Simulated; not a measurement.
# How far is PAW off for CaCd?

```
Ca Cd
1.0
     3.80926    0.00000    0.00000
     0.00000    3.80926    0.00000
     0.00000    0.00000    3.80926
Ca Cd
1 1
Direct
  0.00000 0.00000 0.00000
  0.50000 0.50000 0.50000
```

Atoms are numbered in the order listed.

The cell is the one relaxed in the Materials Project (mp-1073), not relaxed further here; entries there can be hypothetical.

Levels of theory: DFT, PBEsol, PAW with the program's default frozen-core files, scalar-relativistic; DFT, PBEsol, all-electron LAPW, scalar-relativistic.

For PAW: a Γ-centred 10×10×10 k mesh, Fermi–Dirac smearing of 0.05 eV, cutoff 420 eV, no spin polarisation; the PAW files were made with PBE, and the program remakes their frozen cores for this functional. LAPW targets a basis error of 0.5 meV/atom. The runs share mesh, smearing and spin set-up. Plane-wave (PAW) pressures include the program's estimate of the Pulay term.

Stress and pressure are positive in compression.

Levels count from the Fermi level.

PAW results:

```csv
quantity,PAW
pressure (GPa),-1.03
highest filled level at R (eV),-0.494
lowest empty level at R (eV),0.075
highest filled level at X (eV),-2.597
lowest empty level at X (eV),1.863
```

**Question.** What does all-electron LAPW give for the same quantities?

**Answer.** 
```csv
quantity,LAPW
pressure (GPa),-1.04
highest filled level at R (eV),-0.494
lowest empty level at R (eV),0.076
highest filled level at X (eV),-2.597
lowest empty level at X (eV),1.863
```

Of two timed runs behind this (inputs of 2 atoms), the shorter needed 10 s of wall time and the longer 15 s, on one thread (processor not recorded). The program was a development build.
